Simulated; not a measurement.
Runs of the program on Sb. The structure is cubic, space group Fm-3m (No. 225). Conventional cell: a = 4.742 Å, b = 4.742 Å, c = 4.742 Å, α = 90.00°, β = 90.00°, γ = 90.00°. Around Sb (site symmetry m-3m) lie 12 Sb at 3.35 Å. This isn't the form of Sb at room conditions, which is rhombohedral.

```tsv
level	gap on the mesh (eV)	pressure (GPa)	relaxed volume (Å³/atom)
RPBE+D4	none	0.0	(a)
PBEsol+D3(BJ)	none	0.0	(b)
RPBE+D3(BJ)	none	0.0	19.94
revPBE+D3(BJ)	none	0.0	25.29
PBEsol+D4	none	0.0	25.33
```

Alike in all rows: task relaxation of cell and atoms; potentials or basis built-in PAW; no spin polarisation; cell relaxed; k mesh 10 × 10 × 10; cutoff (eV) 420; smearing fermi-dirac 0.05 eV.

Question: Estimate the missing entries.

Answer: (a) 25.54; (b) 24.82.

Caveats: the plane-wave basis is chosen anew once the cell has moved, so the energies of steps on either side of that aren't comparable; pairwise dispersion overbinds metals, which lowers pressure and volume; the PAW data sets come from PBE, with cores solved anew for the run's functional, which leaves a small shift of forces and pressure; the volume moved by over 15 % (some runs).

A k mesh can miss the band edges, and the runs leave out spin-orbit coupling on Sb.

A gap of «none» marks a metal or a gap under the smearing width.

Runs at the PBE level aren't shown here.

Wall times: PBEsol+D3(BJ) cell relaxation, 3 s; revPBE+D3(BJ) cell relaxation, 3.2 s; RPBE+D4 cell relaxation, 3.2 s; PBEsol+D4 cell relaxation, 3.4 s; RPBE+D3(BJ) cell relaxation, 3.5 s. They ran on 2 threads of Intel Xeon Platinum 8259CL (Skylake/Cascade Lake). This isn't a like-for-like benchmark. The hosts were shared with other jobs. The program was a development build.
